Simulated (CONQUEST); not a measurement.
A run of CONQUEST 1.3 is set up as follows.

Contents of Conquest_input:

```
IO.Title TaSe2
IO.Coordinates coords.dat
IO.FractionalAtomicCoords F
IO.Iprint 2
IO.Iprint_init 1
General.NumberOfSpecies 2
General.PseudopotentialType hamann
General.DistanceUnits A
General.FunctionalType 3
General.DifferentFunctional T
AtomMove.TypeOfRun static
AtomMove.FullStress T
Grid.GridCutoff 100
DM.SolutionMethod diagon
Diag.MPMesh T
Diag.GammaCentred T
Diag.MPMeshX 8
Diag.MPMeshY 5
Diag.MPMeshZ 1
Diag.kT 0.00183747
minE.SCTolerance 1e-6
SC.MaxIters 100
IO.AtomChargeOutput T
SC.KerkerPreCondition T
SC.KerkerFactor 0.3
SC.LinearMixingFactor 0.3
AtomMove.CalcStress F
IO.DumpESPot T
%block ChemicalSpeciesLabel
1 78.960 Se
2 180.950 Ta
%endblock
```

Contents of coords.dat:

```
    3.4370002980     0.0000000000     0.0000000000
    0.0000000000     5.9530591410     0.0000000000
    0.0000000000     0.0000000000    24.6049950000
12
  0.0000000000   0.0000000000  17.1049950057 1 T T T
  1.7185001490   2.9765295705  17.1049950057 1 T T T
  0.0000000000   1.9843530450  15.5041625120 2 T T T
  1.7185001490   4.9608826155  15.5041625120 2 T T T
  0.0000000000   3.9687060960  13.9033299937 1 T T T
  1.7185001490   0.9921765255  13.9033299937 1 T T T
  0.0000000000   1.9843530450  10.7016650063 1 T T T
  1.7185001490   4.9608826155  10.7016650063 1 T T T
  0.0000000000   3.9687060960   9.1008324880 2 T T T
  1.7185001490   0.9921765255   9.1008324880 2 T T T
  0.0000000000   0.0000000000   7.4999999943 1 T T T
  1.7185001490   2.9765295705   7.4999999943 1 T T T
```

Potentials or basis: PseudoDojo NC PBEsol, DZP, grid cutoff 100 Ha.

Run with:

```sh
$ OMP_NUM_THREADS=1 Conquest
```

Problem. Estimate the work function.

Solution. 4.99 eV.

Problem. What does it give for the largest force?

Solution. 0.828 eV/Å.

Forces on the atoms (eV/Å):
```
Se   0.000 -0.002  0.638
Se   0.000 -0.002  0.638
Ta   0.000 -0.007 -0.037
Ta   0.000 -0.007 -0.037
Se   0.000  0.004 -0.828
Se   0.000  0.004 -0.828
Se   0.000 -0.004  0.828
Se   0.000 -0.004  0.828
Ta   0.000  0.007  0.037
Ta   0.000  0.007  0.037
Se   0.000  0.002 -0.638
Se   0.000  0.002 -0.638
```

Caveat: a basis that ends near the atoms lowers the work function, often by some tenths of an eV; the log labels positions in bohr as Å; the potentials were made for another functional, which shifts forces and pressure; the box holds several primitive cells, so bands are folded and the points are those of the box's own zone; the cell's inner coordinates are idealised or old, which leaves forces on the atoms. The run has no spin-orbit coupling, so splittings on Ta are missing.

Run time: the LDA single point behind this took 11 min of wall time on one thread of AMD EPYC (Zen 3). The host was shared with other jobs, which can slow a run.
